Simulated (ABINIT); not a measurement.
# Ir (P6_3/mmc) in ABINIT: positron lifetime with PBEsol

Aim: the positron lifetime of Ir with PBEsol.

Program: ABINIT 10.8.3 (patched build). These are calculated values, not measurements. Logs are shortened: lines on timing, memory, paths and dates and some standing lists are left out, and cuts for length are marked. The log counts tension as positive stress, the text compression.

## 1. Starting point

The structure is hexagonal, space group P6_3/mmc (No. 194). The conventional cell has a = 2.751 Å, b = 2.751 Å, c = 4.462 Å, α = 90.00°, β = 90.00°, γ = 120.00°. Ir (site symmetry -6m2) is surrounded by 12 Ir at 2.74 to 2.75 Å.

This isn't the form of Ir at room conditions, which is fcc.

## 2. Positron lifetime, PBEsol

Contents of run.abi:

```
# Datasets
ndtset 2

# Pseudopotentials
pp_dirpath "./"
pseudos "Ir.GGA_PBE-JTH.xml"

# Structure
acell 2.7513778946 2.7513778946 4.46229 Angstrom
rprim
     1.0000000000     0.0000000000     0.0000000000
    -0.5000000000     0.8660254038     0.0000000000
     0.0000000000     0.0000000000     1.0000000000
ntypat 1
znucl 77
natom 2
typat 1 1
xred
            1/3            2/3            1/4
            2/3            1/3            3/4

# Plane-wave basis
ecut 18.0
pawecutdg 36.0

# Exchange and correlation
ixc -116133

# SCF cycle
nstep 80

# Output
iomode 3
prteig 0
prtebands 0
prtwf 0

# Dataset 1: electrons
kptopt1 1
ngkpt1 8 8 4
nshiftk1 1
shiftk1 0.0 0.0 0.0
nband1 19
occopt1 6
tsmear1 0.1 eV
tolvrs1 1.0e-10
prtden1 1

# Dataset 2: positron in the electrons' density
positron2 1
ixcpositron2 3
getden2 1
kptopt2 0
nkpt2 1
kpt2 0.0 0.0 0.0
nband2 1
occopt2 2
occ2 1.0
posocc2 1.0
toldfe2 1.0e-7
nline2 10
nnsclo2 2
optforces2 0
optstress2 0
prtden2 0
```

Potentials or basis: JTH PAW PBE v2.0.

The run is started by

```console
> abinit run.abi > log 2>&1
```

run.abo:

```text
.Version 10.8.3 of ABINIT
 DATASET    1 : space group P6_3/m m c (#194); Bravais hP (primitive hexag.)
================================================================================
 Values of the parameters that define the memory need for DATASET  1.
     intxc =       0    ionmov =       0      iscf =      17    lmnmax =      18
     lnmax =       6     mgfft =      36  mpssoang =       3    mqgrid =    3001
     natom =       2  nloc_mem =       2    nspden =       1   nspinor =       1
    nsppol =       1      nsym =      24    n1xccc =       1    ntypat =       1
    occopt =       6   xclevel =       2
       mpw =         734          nfft =       14400          nkpt =          30
 PAW method is used; the additional fine FFT grid is defined by:
   mgfftf=        48    nfftf =     43200
================================================================================
================================================================================

 DATASET    2 : space group P6_3/m m c (#194); Bravais hP (primitive hexag.)
================================================================================
 Values of the parameters that define the memory need for DATASET  2.
     intxc =       0    ionmov =       0      iscf =      17    lmnmax =      18
     lnmax =       6     mgfft =      36  mpssoang =       3    mqgrid =    3001
     natom =       2  nloc_mem =       2    nspden =       1   nspinor =       1
    nsppol =       1      nsym =      24    n1xccc =       1    ntypat =       1
    occopt =       2   xclevel =       2
       mpw =         351          nfft =       14400          nkpt =           1
 PAW method is used; the additional fine FFT grid is defined by:
   mgfftf=        48    nfftf =     43200
================================================================================
================================================================================

--------------------------------------------------------------------------------
------------- Echo of variables that govern the present computation ------------
--------------------------------------------------------------------------------
 -outvars: echo values of preprocessed input variables --------
            acell      5.1993506897E+00  5.1993506897E+00  8.4325059944E+00 Bohr
              amu      1.92220000E+02
             ecut      1.80000000E+01 Hartree
           getden1          0
           getden2          1
              ixc     -116133
      ixcpositron1          1
      ixcpositron2          3
           jdtset        1    2
           kptopt1          1
           kptopt2          0
         kptrlatt        8    0    0      0    8    0      0    0    4
          kptrlen1     3.37300240E+01
          kptrlen2     3.00000000E+01
            natom           2
            nband1         19
            nband2          1
           ndtset           2
            ngfft          20      20      36
          ngfftdg          30      30      48
             nkpt1         30
             nkpt2          1
            nline1          4
            nline2         10
           nnsclo1          0
           nnsclo2          2
            nstep          80
             nsym          24
           ntypat           1
           occopt1          6
           occopt2          2
        optforces1          2
        optforces2          0
        optstress1          1
        optstress2          0
        pawecutdg      3.60000000E+01 Hartree
         positron1          0
         positron2          1
           prtden1          1
           prtden2          0
        prtebands           0
           prteig           0
            prtwf           0
            rprim      1.0000000000E+00  0.0000000000E+00  0.0000000000E+00
                      -5.0000000000E-01  8.6602540380E-01  0.0000000000E+00
                       0.0000000000E+00  0.0000000000E+00  1.0000000000E+00
           shiftk1     0.00000000E+00  0.00000000E+00  0.00000000E+00
           shiftk2     5.00000000E-01  5.00000000E-01  5.00000000E-01
          spgroup         194
           toldfe1     0.00000000E+00 Hartree
           toldfe2     1.00000000E-07 Hartree
           tolvrs1     1.00000000E-10
           tolvrs2     0.00000000E+00
           tsmear1     3.67493222E-03 Hartree
           tsmear2     1.00000000E-02 Hartree
            typat      1  1
           useylm           1
           xangst      3.1359016766E-17  1.5885087681E+00  1.1155725000E+00
                       1.3756889473E+00  7.9425438406E-01  3.3467175000E+00
            xcart      5.9259953265E-17  3.0018465203E+00  2.1081264986E+00
                       2.5996753448E+00  1.5009232602E+00  6.3243794958E+00
             xred      3.3333333333E-01  6.6666666667E-01  2.5000000000E-01
                       6.6666666667E-01  3.3333333333E-01  7.5000000000E-01
            znucl       77.00000

[... 289 lines left out ...]
 Integrated electronic density in atomic spheres:
 ------------------------------------------------
 Atom  Sphere_radius  Integrated_density
    1        2.51066          0.21453183
    2        2.51066          0.21453183

--------------------------------------------------------------------------------
 Results for electron-positron annihilation:

2 computations of positron lifetime have been performed (with different enhancement factors).

########## Lifetime computation 1

 # Zero-positron density limit of Arponen and Pajanne provided by Boronski & Nieminen
   + GGA corrections
   Ref.: Boronski and R.M. Nieminen, Phys. Rev. B 34, 3820 (1986)
         B. Barbiellini, M.J. Puska, T. Torsti and R.M.Nieminen, Phys. Rev. B 51, 7341 (1995)
 # Enhancement factor of Boronski & Nieminen
   Ref.: Boronski and R.M. Nieminen, Phys. Rev. B 34, 3820 (1986)

 Positron lifetime                         (ps)   =  1.03054354E+02
 Positron lifetime with IPM for core elec. (ps)   =  1.05133756E+02
 Annihilation rate                         (ns-1) =  9.70361716E+00
 Annihilation rate with IPM for core elec. (ns-1) =  9.51169288E+00

 Annihilation rate core/valence decomposition:
   Core    contribution to ann.rate          (ns-1) =  5.72142536E-01
   Valence contribution to ann.rate          (ns-1) =  9.13147462E+00
   Core    contribution to ann.rate with IPM (ns-1) =  3.51974330E-01
   Valence contribution to ann.rate with IPM (ns-1) =  9.15971855E+00

 Annihilation rate PAW decomposition:
   Plane-wave contribution to ann.rate          (ns-1) =  9.54570818E+00
   Plane-wave valence contribution to ann.rate  (ns-1) =  9.28373881E+00
   On-site core contribution to ann.rate        (ns-1) =  3.10173169E-01
   On-site valence contribution to ann.rate     (ns-1) = -1.52264190E-01
   Plane-wave contribution to ann.rate with IPM (ns-1) =  9.42725598E+00
   Plane-wave core contrb. to ann.rate with IPM (ns-1) =  1.08234717E-01

########## Lifetime computation 2

 # Zero-positron density limit of Arponen and Pajanne provided by Boronski & Nieminen
   + GGA corrections
   Ref.: Boronski and R.M. Nieminen, Phys. Rev. B 34, 3820 (1986)
         B. Barbiellini, M.J. Puska, T. Torsti and R.M.Nieminen, Phys. Rev. B 51, 7341 (1995)
 # Enhancement factor of Boronski & Nieminen IN THE RPA LIMIT
   Ref.: Boronski and R.M. Nieminen, Phys. Rev. B 34, 3820 (1986)

 Positron lifetime                         (ps)   =  9.71765962E+01
 Positron lifetime with IPM for core elec. (ps)   =  9.90272076E+01
 Annihilation rate                         (ns-1) =  1.02905436E+01
 Annihilation rate with IPM for core elec. (ns-1) =  1.00982349E+01

 Annihilation rate core/valence decomposition:
   Core    contribution to ann.rate          (ns-1) =  5.74454950E-01
   Valence contribution to ann.rate          (ns-1) =  9.71608865E+00
   Core    contribution to ann.rate with IPM (ns-1) =  3.51974330E-01
   Valence contribution to ann.rate with IPM (ns-1) =  9.74626053E+00

 Annihilation rate PAW decomposition:
   Plane-wave contribution to ann.rate          (ns-1) =  1.01558759E+01
   Plane-wave valence contribution to ann.rate  (ns-1) =  9.88981576E+00
   On-site core contribution to ann.rate        (ns-1) =  3.08394849E-01
   On-site valence contribution to ann.rate     (ns-1) = -1.73727117E-01
   Plane-wave contribution to ann.rate with IPM (ns-1) =  1.00373165E+01
   Plane-wave core contrb. to ann.rate with IPM (ns-1) =  1.08234717E-01

      (*) IPM=Independent particle Model

================================================================================

 ----iterations are completed or convergence reached----

 Mean square residual over all n,k,spin=   90.228E-13; max=  90.228E-13
 reduced coordinates (array xred) for    2 atoms
       0.333333333333      0.666666666667      0.250000000000
       0.666666666667      0.333333333333      0.750000000000
 rms dE/dt=  0.0000E+00; max dE/dt=  0.0000E+00; dE/dt below (all hartree)
    1       0.000000000000      0.000000000000      0.000000000000
    2       0.000000000000      0.000000000000      0.000000000000

 cartesian coordinates (angstrom) at end:
    1      0.00000000000000     1.58850876811824     1.11557250000000
    2      1.37568894730000     0.79425438405912     3.34671750000000
 length scales=  5.199350689671  5.199350689671  8.432505994377 bohr
              =  2.751377894600  2.751377894600  4.462290000000 angstroms
 Fermi (or HOMO) energy (hartree) =  -0.37413   Average Vxc (hartree)=  -0.35930
 Eigenvalues (hartree) for nkpt=   1  k points:
 kpt#   1, nband=  1, wtk=  1.00000, kpt=  0.0000  0.0000  0.0000 (reduced coord)
  -0.37413

--- !EnergyTerms
iteration_state     : {dtset: 2, }
comment             : Components of total free energy in Hartree
kinetic             :  3.69159527056431E-01
local_psp           : -9.66064398654885E-01
PAW spherical_terms :  4.18643118563686E-02
positronic          : -5.55040559742092E-01
electronic          : -1.54228876346413E+02
electron_positron_interaction:  1.80983382000543E-01
total_energy        : -1.54602933524154E+02
total_energy_eV     : -4.20696013888749E+03
...

--- !EnergyTermsDC
iteration_state     : {dtset: 2, }
comment             : '"Double-counting" decomposition of free energy'
band_energy         : -3.74128538893914E-01
PAW spherical_terms :  0.00000000000000E+00
electron_positron_dc: -1.80922346729599E-01
positronic          : -5.55050885623511E-01
electronic          : -1.54228876346413E+02
electron_positron_interaction:  1.80983382000543E-01
total_energy_dc     : -1.54602943850036E+02
total_energy_dc_eV  : -4.20696041986904E+03
...

== END DATASET(S) ==============================================================
================================================================================

 -outvars: echo values of variables after computation  --------
            acell      5.1993506897E+00  5.1993506897E+00  8.4325059944E+00 Bohr
           etotal1    -1.5422887635E+02
           etotal2    -1.5460294385E+02
            fcart1    -4.6609294996E-28 -2.6909889012E-28 -0.0000000000E+00
                       4.6609294996E-28  2.6909889012E-28 -0.0000000000E+00
            fcart2     9.9999999999E+99  9.9999999999E+99  9.9999999999E+99
                       9.9999999999E+99  9.9999999999E+99  9.9999999999E+99
            rprim      1.0000000000E+00  0.0000000000E+00  0.0000000000E+00
                      -5.0000000000E-01  8.6602540380E-01  0.0000000000E+00
                       0.0000000000E+00  0.0000000000E+00  1.0000000000E+00
           strten1     3.3880757074E-04  3.3880756879E-04  5.1177848223E-04
                       0.0000000000E+00  0.0000000000E+00  0.0000000000E+00
           strten2     9.9999999999E+99  9.9999999999E+99  9.9999999999E+99
                       9.9999999999E+99  9.9999999999E+99  9.9999999999E+99
           xangst      3.1359016766E-17  1.5885087681E+00  1.1155725000E+00
                       1.3756889473E+00  7.9425438406E-01  3.3467175000E+00
             xred      3.3333333333E-01  6.6666666667E-01  2.5000000000E-01
                       6.6666666667E-01  3.3333333333E-01  7.5000000000E-01
 Calculation completed.
```

Run time: 18 s. Hardware: 1 thread of Arm Neoverse V1, shared host; peak memory 0.09 GiB.

What came out:

```yaml
Free_energy: -4196.7815 eV
Pressure: -11.7 GPa
Band_gap_on_the_k_mesh: none (metal or under the smearing width)
Positron_lifetime_one_positron_a_cell: 103 ps
Positron_lifetime_core_in_the_independent-particle_model: 99 ps
Positron_lifetime: 97 ps
```

Caveat: the PAW basis is incomplete for the positron; the PAW data sets were made with another functional, which shifts forces and pressure a little. Spin-orbit coupling is left out, which matters for the levels of Ir.
